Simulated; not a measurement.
**A run on WO2 that went wrong**

Someone meant to compute WO2 with PBE, plane waves and PAW and wrote this input.

```yaml
crystal:
  lattice:
    - [4.86, 0.0, 0.0]
    - [0.0, 4.86, 0.0]
    - [0.0, 0.0, 2.77]
  atoms:
    - { symbol: W, position: [0.0, 0.0, 0.0] }
    - { symbol: W, position: [0.5, 0.5, 0.5] }
    - { symbol: O, position: [0.3, 0.3, 0.0] }
    - { symbol: O, position: [0.2, 0.8, 0.5] }
    - { symbol: O, position: [0.7, 0.7, 0.0] }
    - { symbol: O, position: [0.8, 0.2, 0.5] }
basis:
  ecutwfc: 420
kpoints:
  mp_grid: { grid: [8, 8, 12] }
hamiltonian:
  xc: pbe
scf:
  occupations: { method: gaussian, width: 0.1 }
  max_iter: 2
output:
  forces: true
  stress: true
  eigenvalues: true
```

Command:

```bash
dft run input.yaml --threads 1 --pin off --max-ram 2560MiB --backend cpu --events-out ev --progress --plain --runs-dir out
```

Output, shortened (HF is the Harris–Foulkes energy, dr2 the density residual in eV):

```text
Pseudopotential: W, paw, valence charge 14, recommended cutoff 420 eV (normal)
Pseudopotential: O, paw, valence charge 6, recommended cutoff 420 eV (normal)
Crystal: 6 atoms, lattice volume = 65.426 Å³
Basis set: ecut = 420 eV, 1293 PW (Γ), exchange–correlation on 72×72×40 points (8 copies of the dense FFT grid, shifted against one another)
Bands: 32, of which v1, the nominal top of the filled ones, is band 26 counted from 1 (25 counted from 0)
Symmetry: 16 space group operations
Space group: P42/mnm (ITA 136), of the structure as read, at distance tolerance 4.0e-5 Å
k-points: 105 of 768
Initial density: superposition of atomic densities, corrected by the library's trained network
SCF iter   1: HF=-23039.539910 eV  Δρ=7.78e-3  dr2=2.46e-2
SCF iter   2: HF=-23039.537974 eV  Δρ=3.88e-3  dr2=7.05e-3
Error: did not converge after 2 iterations: dr2 = 7.05e-3 (threshold 1.00e-7), under the density mixer `msr1`, which `scf.mixing.algorithm: auto` chose by the deck's other keys (type `scf.mixing.algorithm: msr1` to keep it); raise `scf.max_iter`, which need not help a stalled SCF …
```

Problem. Why did this happen?

Solution. The fault is too few SCF iterations allowed. The limit came before the density residual met its threshold. The cure is a higher or no limit.

The change to the input:

```diff
 scf:
-  max_iter: 2
```

Result of the mended run: a pressure of 20.66 GPa, a largest force of 3.620 eV/Å, no gap.

Time of the mended run: 15 s on 1 thread of Intel(R) Xeon(R) Platinum 8259CL CPU @ 2.50GHz (Skylake/Cascade Lake), on a shared host, peak memory 0.65 GiB.